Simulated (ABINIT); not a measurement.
The system is ZrSnTe.

```xyz
6
Lattice="4.0971 0.0000 0.0000 0.0000 4.0971 0.0000 0.0000 0.0000 8.7858" Properties=species:S:1:pos:R:3 pbc="T T T"
Te    0.0000    2.0485    3.3438
Te    2.0485    0.0000    5.4421
Sn    2.0485    2.0485    0.0000
Sn    0.0000    0.0000    0.0000
Zr    0.0000    2.0485    6.4702
Zr    2.0485    0.0000    2.3156
```

The cell comes from a database or a generator and needn't be the stable form of this composition.

```yaml
Program: ABINIT 10.8.3 (patched build)
Task: relaxation of cell and atoms
Functional: PBEsol
Potentials_or_basis: JTH PAW PBE v2.0
Cutoff: 599 eV
k_mesh: 5 × 5 × 2
Occupations: fermi-dirac, width 0.05 eV
Spin: no spin polarisation
```

At the start: pressure -3.1 GPa; volume 24.58 Å³/atom.

Question: How do energy, volume and symmetry change on relaxing?

Answer: Over 7 steps the energy falls by 9.6 meV/atom and the volume is 23.70 Å³/atom (-3.6 %); space group P4/nmm (No. 129, to 0.05 Å).

Step by step:
| step | energy change (eV) | largest force (eV/Å) | pressure (GPa) | volume (Å³) |
| --- | --- | --- | --- | --- |
| 1 | 0.0000 | 0.1255 | -3.13 | 147.48 |
| 2 | -0.0245 | 0.1267 | -2.36 | 146.07 |
| 3 | -0.0554 | 0.1181 | 0.19 | 141.89 |
| 4 | -0.0558 | 0.1086 | 0.05 | 142.09 |
| 5 | -0.0568 | 0.0697 | -0.13 | 142.35 |
| 6 | -0.0574 | 0.0249 | -0.15 | 142.35 |
| 7 | -0.0575 | 0.0070 | -0.05 | 142.21 |

Final structure:
```
CELL_PARAMETERS angstrom
4.04337 0.00000 0.00000
0.00000 4.04337 0.00000
0.00000 0.00000 8.69822
ATOMIC_POSITIONS crystal
Te 0.00000 0.50000 0.38285
Te 0.50000 0.00000 0.61715
Sn 0.50000 0.50000 0.00000
Sn 0.00000 0.00000 0.00000
Zr 0.00000 0.50000 0.73537
Zr 0.50000 0.00000 0.26463
```

Caveat: the PAW data sets were made with another functional, which shifts forces and pressure a little.

Run time: the PBEsol cell relaxation behind this (6 atoms in its input) took 4.4 min (wall time) on 4 MPI ranks of Arm Neoverse V2. Launch command: `mpirun --bind-to none -np 4 abinit run.abi > log 2>&1`. The host was shared, so the time is rough.
